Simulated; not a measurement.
The calculation used DFT PBE, scalar-relativistic, plane waves, PAW. All cells share a 420 eV cutoff and Γ-centred k meshes spaced at most about 0.3 Å⁻¹ (about 0.25 or finer for metals, 2π included). No spin polarisation.

These are static total energies at zero pressure.

Compare these two cells of NbH2, each relaxed at this level.

1. Space group R3m (No. 160), trigonal, a = 2.864 Å, c = 16.023 Å. Around Nb lie 6 H at 2.04 Å and 6 Nb at 2.86 Å; H on its first site is surrounded by 3 Nb at 2.04 Å and 1 H at 2.40 Å; H on its second site is surrounded by 3 Nb at 2.04 Å and 1 H at 2.40 Å.

2. Space group Imma (No. 74), orthorhombic, a = 2.750 Å, b = 5.007 Å, c = 7.908 Å. Around Nb lie 4 H at 2.00 Å, 4 H at 2.40 Å, 2 H at 2.72 Å and 4 Nb at 2.75–2.77 Å; around H lie 2 Nb at 2.00 Å, 1 H at 2.07 Å, 3 H at 2.24–2.35 Å and 2 Nb at 2.40 Å.

Question: Which is lower in energy, and by how much?

Answer: Cell 2 is lower, by 30 meV/atom. Cell 1 has the 3R molybdenite type, space group R3m (No. 160), 12.6 Å³/atom and no gap on its mesh; cell 2 has space group Imma (No. 74), 9.1 Å³/atom and no gap. Counting H atoms around Nb (those within 1.25 times the shortest such distance or 1.15 times the sum of covalent radii, 1.27 where that leaves under three; a plus sign parts nearer from farther groups), cell 1 has Nb 6 and cell 2 has Nb 4+4. Even the lower one lies +0.16 eV/atom against the reference forms of the elements (uncorrected), so neither is stable at this level. Both come from invented guesses. The lowest form computed isn't among them: it has the fluorite type, space group Fm-3m (No. 225), 7.9 Å³/atom, is reached from a cell as deposited in COD and lies 0.41 eV/atom below the best shown.

The k mesh leaves some 4 meV/atom of noise in the energy of each metallic cell. No dispersion correction is applied, so the spacing and binding between layers, chains or molecules are poorly described (R3m), and this can change margins and order among such cells. With hydrogen, zero-point motion can shift such differences by 10 meV/atom or more. Cells relaxed within their symmetry can be saddle points. Some types were kept out of the candidates beforehand, so the set may lack a known form.
